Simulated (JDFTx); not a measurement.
HgS under changes of volume

One of the cells (21.736 Å³/atom); the others are scaled copies at fixed shape and fractional positions:

```
CELL_PARAMETERS angstrom
0.00000 2.79076 2.79076
2.79076 0.00000 2.79076
2.79076 2.79076 0.00000
ATOMIC_POSITIONS crystal
Hg 0.00000 0.00000 0.00000
S 0.50000 0.50000 0.50000
```

Measurements of this composition are mostly on another form, of space group No. 152.

| Quantity | Value |
| --- | --- |
| Program | JDFTx 1.7.0 (patched build) |
| Functional | LDA |
| Potentials or basis | PseudoDojo-SR-LDA-0.4.1-standard |
| Cutoff | 816 eV |
| Density cutoff | 6531 eV |
| k mesh | 8 × 8 × 8 |
| Occupations | fermi-dirac, width 0.05 eV |
| Spin | no spin polarisation |

| volume (Å³/atom) | energy over the lowest point (meV/atom) | pressure (GPa) |
| --- | --- | --- |
| 20.431 | 0.00 | -3.5 |
| 20.866 | 11.19 | -5.0 |
| 21.301 | 26.11 | -6.3 |
| 21.736 | 44.33 | -7.4 |
| 22.170 | 65.41 | -8.4 |
| 22.605 | ? | ? |
| 23.040 | 114.63 | -9.9 |

**Question.** What does the run at 22.605 Å³/atom give?

**Answer.** Energy over the lowest point 88.95 meV/atom; pressure -9.2 GPa.

Worked out: A Birch-Murnaghan fit of order 3 (a polynomial in V^(-2/3)) to the other rows has no minimum within the range. It gives 88.94 meV/atom at 22.605 Å³/atom, against the run's 88.95, and -dE/dV = -9.1 GPa, against -9.2.

Energies are extrapolated to zero smearing.

Time and hardware: 7 timed runs behind this (LDA equation of state; inputs of 2 atoms) needed 23 to 29 s of wall time each (median 24 s), on one thread of AMD EPYC 9R45 (Zen 5). Launch command: `jdftx -c 1 -i HgS.in -o HgS.out`. The hosts were shared with other jobs.
